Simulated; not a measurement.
Equation of state of ScAs

```yaml
crystal:
  lattice:
    - [0.00000, 2.74113, 2.74113]
    - [2.74113, 0.00000, 2.74113]
    - [2.74113, 2.74113, 0.00000]
  atoms:
    - { symbol: Sc, position: [0.00000, 0.00000, 0.00000] }
    - { symbol: As, position: [0.50000, 0.50000, 0.50000] }
```

The cell is the one relaxed in the Materials Project (mp-2052), not relaxed further here; entries there can be hypothetical.

All numbers are computed: DFT, PBEsol, all-electron LAPW, scalar-relativistic; DFT, PBEsol, PAW with the program's default frozen-core files, scalar-relativistic.

For LAPW: a Γ-centred 10×10×10 k mesh, Fermi–Dirac smearing of 0.05 eV, basis error target 0.5 meV/atom, no spin polarisation. PAW takes a cutoff of 420 eV at this cell (files made with PBE, cores remade for this functional). The runs share mesh, smearing and spin set-up. Plane-wave (PAW) pressures include the program's estimate of the Pulay term.

The cell above is scaled evenly, with fractional coordinates and shape held.

| V/V(cell) | V (Å³/atom) | P, LAPW (GPa) | P, PAW (GPa) |
| --- | --- | --- | --- |
| 0.9405 | 19.371 | 2.07 | 2.07 |
| 0.9800 | 20.184 | -1.75 | -1.75 |
| 1.0000 | 20.596 | -3.40 | -3.41 |
| 1.0200 | 21.008 | -4.90 | -4.90 |
| 1.0600 | 21.832 | -7.45 | -7.46 |

(1) What do Birch–Murnaghan fits to the pressures give?

Answers

(1) LAPW: V0 = 19.79 Å³/atom, B0 = 92 GPa, B0′ = 4.0; PAW: V0 = 19.79 Å³/atom, B0 = 93 GPa, B0′ = 4.0.

Cost: 10 timed runs behind this (inputs of 2 atoms) took 2.1 to 13 s of wall time each (median 5.7 s), on one thread (processor not recorded). Launch command: `dft run input.yaml --threads 1 --pin off --max-ram 2048MiB --backend cpu --events-out ev --progress --plain --runs-dir out`. The program was a development build.
